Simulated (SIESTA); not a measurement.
The system is MnRh.

```xyz
2
Lattice="3.0440 0.0000 0.0000 0.0000 3.0440 0.0000 0.0000 0.0000 3.0440" Properties=species:S:1:pos:R:3 pbc="T T T"
Rh    1.5220    1.5220    1.5220
Mn    0.0000    0.0000    0.0000
```

Base run:

```yaml
Program: SIESTA 5.4.2
Functional: PBEsol
Potentials_or_basis: PseudoDojo 0.4 standard (PBEsol files)
Basis: DZ (energy shift 0.003 Ry; two zetas on semicore shells)
Grid_cutoff: 800 Ry
Energy_shift: 0.003 Ry
k_mesh: 9 × 9 × 9
Occupations: fermi-dirac, width 0.05 eV
Spin: collinear spin, ferromagnetic start
Starting_moments: "[0.6, 4.0] μB"
```

Its results: band gap on the k mesh none (metal or under the smearing width); pressure -15.2 GPa; net moment 4.17 μB per cell; site moments Rh +0.53; Mn +3.64 μB.

**Question.** The run is repeated on the same cell with these changes: basis from DZ (energy shift 0.003 Ry; two zetas on semicore shells) to DZP (energy shift 0.003 Ry; two zetas on semicore shells). What comes out?

**Answer.** Band gap on the k mesh none (metal or under the smearing width); pressure -9.2 GPa; net moment 4.09 μB per cell; site moments Rh +0.38; Mn +3.71 μB.

Caveats: short orbitals over semicore shells can move pressures by several GPa; the basis of atomic orbitals isn't converged, which shifts pressures, moduli and gaps; the basis has no polarisation orbitals (some runs).

Of two timed runs behind this (PBEsol band structure; inputs of 2 atoms), the shorter needed 49 s of wall time and the longer 2 min, on one thread of Arm Neoverse V2. Launch command of the longer: `siesta < MnRh.fdf > MnRh.out 2>&1`. The hosts were shared with other jobs.
